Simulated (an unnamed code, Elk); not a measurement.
## ZrOs: Fourier components of the all-electron density

```
Zr Os
1.0
     3.26300    0.00000    0.00000
     0.00000    3.26300    0.00000
     0.00000    0.00000    3.26300
Zr Os
1 1
Direct
  0.50000 0.50000 0.50000
  0.00000 0.00000 0.00000
```

Atoms are numbered in the order listed.

Conventional cell: a = 3.263 Å, b = 3.263 Å, c = 3.263 Å, α = 90.00°, β = 90.00°, γ = 90.00°. Around Zr (atom 1) lie 8 Os at 2.83 Å. Os (atom 2) has 8 Zr at 2.83 Å as nearest neighbours.

The cell is COD entry 1523503, as deposited and not checked against the literature; nothing was relaxed.

No spin–orbit coupling, which matters for the heavy atoms here.

These are results of DFT, PBE, all-electron APW+lo, Dirac cores, scalar-relativistic bands (Elk 11.2.3 with local patches), not measurements.

The runs use a Γ-centred 10×10×10 k mesh, Fermi–Dirac smearing of 0.0272 eV, R·Kmax = 8 on the mean sphere radius, lmax = 10, no spin polarisation; the unnamed code's LAPW agrees with Elk's plain run of this crystal in finding no gap (where the two part, Elk's levels and gaps are left out).

|F| is in electrons for the cell listed above (2 atoms), for atoms at rest (no thermal factor, no anomalous dispersion); h k l refer to that cell's reciprocal vectors, one member of each set of equal d and |F|.

(1) List the first reflections with d and |F|.

(2) What is F(000)?

Answers

(1) 
```csv
h k l,count,d (Å),sin θ/λ (1/Å),F modulus (e)
1 0 0,6,3.2630,0.153,34.31
0 1 -1,12,2.3073,0.217,93.31
1 1 -1,8,1.8839,0.265,30.77
2 0 0,6,1.6315,0.306,83.19
1 0 2,24,1.4593,0.343,28.53
1 1 2,24,1.3321,0.375,76.57
0 2 -2,12,1.1536,0.433,71.34
1 2 -2,24,1.0877,0.460,25.32
0 3 0,6,1.0877,0.460,25.11
3 0 -1,24,1.0319,0.485,67.01
3 1 1,24,0.9838,0.508,23.90
2 -2 2,8,0.9419,0.531,63.78
2 3 0,24,0.9050,0.552,22.79
1 -2 -3,48,0.8721,0.573,60.75
0 4 0,6,0.8158,0.613,57.99
2 -2 -3,24,0.7914,0.632,20.95
4 0 1,24,0.7914,0.632,20.82
4 1 -1,24,0.7691,0.650,55.78
3 3 0,12,0.7691,0.650,55.88
3 3 1,24,0.7486,0.668,20.15
```

(2) The number of electrons in the cell, 116.

Wall-clock times with 2 atoms in the input: unnamed code, 34 s on one thread of Intel Xeon 6975P-C (Granite Rapids). Time covers all that its run computed. The hosts were shared, so the times are rough. The unnamed code was a development build.
